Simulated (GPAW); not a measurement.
NbC (Niobocarbide):

```
Nb C
1.0
     0.00000    2.23455    2.23455
     2.23455    0.00000    2.23455
     2.23455    2.23455    0.00000
Nb C
1 1
Direct
  0.00000 0.00000 0.00000
  0.50000 0.50000 0.50000
```

```yaml
Program: GPAW 26.7.0
Task: relaxation of cell and atoms
Functional: revPBE
Dispersion: D3(BJ)
Potentials_or_basis: the program's PAW data sets (release 1.2.1) made for this functional
Cutoff: 800 eV
Basis: pw
k_mesh: 10 × 10 × 10
Occupations: fermi-dirac, width 0.05 eV
Spin: no spin polarisation
```

At the start: pressure -9.2 GPa; volume 11.16 Å³/atom.

Question: Where does the relaxation end?

Answer: Over 3 steps the energy falls by 9.5 meV/atom and the volume is 10.82 Å³/atom (-3.0 %); space group Fm-3m (No. 225, to 0.05 Å).

Step by step:
| step | energy change (eV) | largest force (eV/Å) | pressure (GPa) | volume (Å³) |
| --- | --- | --- | --- | --- |
| 1 | 0.0000 | 0.0000 | -9.24 | 22.32 |
| 2 | -0.0134 | 0.0000 | -5.19 | 22.01 |
| 3 | -0.0189 | 0.0000 | 0.19 | 21.64 |

Final structure:
```
Nb C
1.0
     0.00000    2.21165    2.21165
     2.21165    0.00000    2.21165
     2.21165    2.21165    0.00000
Nb C
1 1
Direct
  0.00000 0.00000 0.00000
  0.50000 0.50000 0.50000
```

Caveat: the real-space grid changes only in steps as the cell moves; pairwise dispersion overbinds metals, which lowers pressure and volume.

Time and hardware: the revPBE+D3(BJ) cell relaxation behind this (2 atoms in its input) took 72 s of wall time on one thread of Intel Xeon Platinum 8259CL (Skylake/Cascade Lake). The host was shared with other jobs.
